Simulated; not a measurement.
# Relaxation of SiO$_{2}$

Method: DFT r2SCAN, scalar-relativistic, plane waves, PAW. (500 eV cutoff, 6×6×6 k-mesh, Gaussian smearing of 0.02 eV, no spin polarisation)

What was changed: uniaxial strain along c, with a, b and atoms relaxed: +3.0 %.

Command:

```bash
dft run input.yaml --threads 2 --pin off --max-ram 5120MiB --backend cpu --events-out ev --progress --plain --runs-dir out
```

Input:

```yaml
crystal:
  lattice:
    - [3.9486419845, 2.3026042366, 2.5835372539]
    - [-3.9486419845, 2.3026042366, 2.5835372539]
    - [0.0, -4.7317722883, 2.6946591294]
  atoms:
    - { symbol: Si, position: [0.7153375987, 0.2846624013, 0.5] }
    - { symbol: Si, position: [0.4974338739, 0.7135529803, 0.2843033879] }
    - { symbol: Si, position: [0.2864470197, 0.5025661261, 0.7156966121] }
    - { symbol: O, position: [0.3096637655, 0.6903362345, 0.5] }
    - { symbol: O, position: [0.5023972802, 0.3119750333, 0.6901280558] }
    - { symbol: O, position: [0.6880249667, 0.4976027198, 0.3098719442] }
    - { symbol: O, position: [0.0010678354, 0.3355003993, 0.6639485353] }
    - { symbol: O, position: [0.6644996007, -0.0010678354, 0.3360514647] }
    - { symbol: O, position: [0.3351280593, 0.6648719407, 0.0] }
basis:
  ecutwfc: 500
kpoints:
  mp_grid: { grid: [6, 6, 6] }
hamiltonian:
  xc: r2scan
scf:
  occupations: { method: gaussian, width: 0.02 }
output:
  forces: true
  stress: true
  eigenvalues: true
  write_density: true
  write_potential: true
  elf: true
  volumetric_format: npy
relax:
  adjacent_minimum: "off"
  f_tol: 0.008
  max_steps: 40
  cell: { stress_tol: 0.015, fix: [c, angles] }
```

F is the free energy. Steps run on the plane waves of an earlier cell, but the last one, and at times one on the way, on a freshly chosen basis, so a repeated geometry can differ a little in energy. The held parts of the cell keep their stress, so P needn't end at zero.

Steps:

```
step F − F(1) (eV) largest force component (eV/Å) V (Å³/atom) P (GPa)
   1         0.0000                           0.559       16.171    -1.39
   2        -0.0085                           0.332       16.196    -1.44
   3        -0.0136                           0.010       16.246    -1.38
   4        -0.0136                           0.001       16.248    -1.39
   5        -0.0138                           0.001       16.248    -1.39
```

Relaxed structure:

```xyz
9
Lattice="3.9580 2.3074 2.5902 -3.9580 2.3074 2.5902 0.0000 -4.7325 2.6935" Properties=species:S:1:pos:R:3 pbc="T T T"
Si    1.7042   -0.0588    3.9370
Si   -0.8585    1.4406    3.8907
Si   -0.8585   -1.5583    3.9832
O    -1.5062   -0.0588    3.9370
O     0.7538   -1.3746    3.9787
O     0.7538    1.2569    3.8952
O    -1.3261   -2.3509    2.6617
O     2.6319   -0.0742    2.6220
O    -1.2944    2.3074    2.5902
```

The structure is monoclinic, space group C2 (No. 5). Conventional cell: a = 6.938 Å, b = 7.916 Å, c = 5.445 Å, α = 90.00°, β = 102.05°, γ = 90.00°. Around Si (site symmetry 2) lie 4 O at 1.61 to 1.62 Å. Around Si (site symmetry 1) lie 4 O at 1.61 to 1.63 Å. O (site symmetry 2) has 2 Si at 1.63 Å as nearest neighbours. Around O (site symmetry 1) lie 2 Si at 1.62 Å. O (site symmetry 1) has 2 Si at 1.61 Å as nearest neighbours. O (site symmetry 2) is surrounded by 2 Si at 1.62 Å.

The run converged. Time: 50 s on 2 threads of AMD EPYC 9R45 96-Core Processor (Zen 5), with other jobs on the host, peak memory 0.86 GiB.